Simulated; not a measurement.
# Defect calculation, host ZnSe

These are results of DFT PBE, scalar-relativistic, plane waves, PAW, not measurements. (420 eV cutoff, 2×2×2 k-mesh, shifted by half a step, Gaussian smearing of 0.01 eV, collinear spin in charge +1 alone)

Host crystal, relaxed:

```xyz
2
Lattice="0.0000 2.8659 2.8659 2.8659 0.0000 2.8659 2.8659 2.8659 0.0000" Properties=species:S:1:pos:R:3 pbc="T T T"
Zn    0.0000    0.0000    0.0000
Se    4.2988    4.2988    4.2988
```

Supercell of 32 atoms, rows in host cell vectors: -1 -1 3; 3 -1 -1; -1 3 -1. Atoms relax at the host's cell from a start displaced at random by 0.05 Å near the defect, so other minima may exist. The cell is small, so energies carry finite-size errors of tenths of an eV. The host's Kohn–Sham gap is 1.15 eV. Atoms are taken from and returned to the elements' standard states. Charged cells are corrected for image charges with the computed static dielectric tensor (mean 10.8) and aligned with the host's potential at far atoms (alignment terms reach 0.22 eV; the program doubts the alignment in some charges, where it is up to 0.22 eV). No band-filling term is added, and the Fermi level counts from the host's valence band top.

The defect is a foreign atom on a Zn site at (0.000, 0.000, 0.000) of the host cell.

```json
{"charge": "+2", "E_f at the valence band top (eV)": "2.89", "over the neutral state (eV)": "-0.14", "moment (μB)": "0.00", "largest move (Å)": "0.13", "atoms near the site": "4 Se at 2.60 Å"}
{"charge": "+1", "E_f at the valence band top (eV)": "2.79", "over the neutral state (eV)": "-0.24", "moment (μB)": "1.00", "largest move (Å)": "0.52", "atoms near the site": "3 Se at 2.58 Å, 1 Se at 3.05 Å"}
{"charge": "0", "E_f at the valence band top (eV)": "3.03", "over the neutral state (eV)": "0.00", "moment (μB)": "0.00", "largest move (Å)": "0.85", "atoms near the site": "3 Se at 2.58 Å"}
```

Among the charges computed the stable one is +1 at the valence band top, changing to 0 at 0.24 eV. Without the alignment that the program doubts, the level (+2/+1) would lie at 0.02 eV, inside the gap, so these runs don't decide whether the defect changes charge there.

Question: Which element is it? Judge by the nearest distance in charge 0 and covalent radii.
A. Cs
B. Y
C. Se
D. N
E. K

Answer: C. The nearest neighbour is Se at 2.58 Å, and the summed covalent radii with Se are 3.64 Å for Cs, 3.23 Å for K, 1.91 Å for N, 2.40 Å for Se, 3.10 Å for Y, so Se fits best. Bonds can miss such sums by a tenth of an ångström or more.

Timing: 6 of the runs behind this (inputs of 2 to 32 atoms) took 9.8 s to 8 min of wall time each (median 94 s), on 1 to 4 threads of Arm Neoverse V2 or Intel Xeon Platinum 8488C (Sapphire Rapids), where recorded. Among them: PBE single point, 12 s on 4 threads; PBE relaxation (3 runs), 2.9 to 8 min each on 4 threads. Launch command of the longest: `dft run input.yaml --threads 4 --pin off --max-ram 10240MiB --backend cpu --events-out ev --progress --plain --runs-dir out`. The times give a sense of scale, and aren't a controlled comparison. Some machines were shared with other jobs. The program was a development build.
